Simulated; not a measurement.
Crystal: La2Ni2I.

```xyz
5
Lattice="4.1222 0.0000 0.0000 -2.0611 3.5700 0.0000 0.0000 0.0000 8.8589" Properties=species:S:1:pos:R:3 pbc="T T T"
La    0.0000    0.0000    7.0190
La    0.0000    0.0000    1.8399
I     2.0611    1.1900    4.4295
Ni    2.0611    1.1900    0.0000
Ni    0.0000    2.3800    0.0000
```

The cell comes from a database or a generator and needn't be the stable form of this composition.

```yaml
Program: an electronic-structure code
Task: single point
Functional: PBE
Potentials_or_basis: built-in PAW
Cutoff: "420 eV (not typed: the program's choice for these potentials)"
k_mesh: 8 × 8 × 3
Occupations: fermi-dirac, width 0.05 eV
Spin: collinear spin, ferromagnetic start
Starting_moments: "[0.0, 0.0, 0.0, 1.0, 1.0] μB"
```

On this cell: pressure 0.9 GPa; largest force 0.200 eV/Å; net moment 0.00 μB per cell; band gap on the k mesh none (metal or under the smearing width).

The same run follows on a disturbed copy (atoms moved at random, drawn with an rms of 0.05 Å):

```
La I Ni
1.0
     4.12222    0.00000    0.00000
    -2.06111    3.56995    0.00000
     0.00000    0.00000    8.85892
La I Ni
2 1 2
Direct
  0.00384 0.99967 0.78743
  0.00668 0.00220 0.20515
  0.64495 0.31902 0.50014
  0.66770 0.34053 0.00044
  0.33057 0.67077 0.99942
```

What does the disturbed cell give?

The energy (extrapolated to zero smearing) moves by +1.5 meV/atom; pressure 0.8 GPa; largest force 0.206 eV/Å; net moment 0.00 μB per cell; band gap on the k mesh none (metal or under the smearing width).

Forces in eV/Å, atoms in the order of the input:
```
La  -0.098 -0.014 -0.005
La  -0.094 -0.003  0.183
I    0.108  0.074 -0.044
Ni   0.004 -0.077 -0.081
Ni   0.080  0.021 -0.053
```

Stress tensor (GPa, compression positive):
```
 0.93  0.18 -0.03
 0.18  0.60  0.00
-0.03  0.00  0.85
```

Caveats: semilocal functionals often make such compounds metallic where correlation or magnetic order opens a gap, which also shifts bond lengths; the starting moments weren't kept.

Cost: of two timed runs behind this (PBE single point; inputs of 5 atoms), the shorter needed 25 s of wall time and the longer 2.2 min, on 2 threads of AMD EPYC 7B13 (Zen 3). Launch command: `dft run input.yaml --threads 2 --pin off --max-ram 5120MiB --backend cpu --events-out ev --progress --plain --runs-dir out`. The hosts were shared with other jobs. The program was a development build.
